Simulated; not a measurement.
Runs of the program on H. It takes space group P4/mmm (No. 123, tetragonal). The conventional cell has a = 2.650 Å, b = 2.650 Å, c = 0.980 Å, α = 90.00°, β = 90.00°, γ = 90.00°. Around H (site symmetry 4/mmm) lie 2 H at 0.98 Å.

```tsv
task	level	cell	smearing	pressure (GPa)	relaxed volume (Å³/atom)
relaxation of cell and atoms	PBEsol+D3(BJ)	relaxed	fermi-dirac 0.05 eV	0.0	7.74
relaxation of cell and atoms	PBEsol	relaxed	fermi-dirac 0.05 eV	0.0	10.26
single point	PBEsol	as given	gaussian 0.1 eV	(a)	-
relaxation of cell and atoms	PBEsol+D4	relaxed	fermi-dirac 0.05 eV	0.0	7.83
```

Alike in all rows: potentials or basis built-in PAW; no spin polarisation; k mesh 10 × 10 × 26; cutoff (eV) 420.

**Question.** Fill in the values left out.

**Answer.** (a) 1.9.

Caveats: the PAW data sets come from PBE, with cores solved anew for the run's functional, which leaves a small shift of forces and pressure; the plane-wave basis is chosen anew once the cell has moved, so the energies of steps on either side of that aren't comparable (some runs); the volume moved by over 15 % (some runs).

Not every run made on this cell is shown here.

Wall-clock times: PBEsol single point, 0.51 s; PBEsol+D3(BJ) cell relaxation, 5.2 s; PBEsol cell relaxation, 9 s; PBEsol+D4 cell relaxation, 9.3 s. They ran on 2 threads of Arm Neoverse V2. Each time covers all that its run computed. The hosts were shared, and the program was a development build.
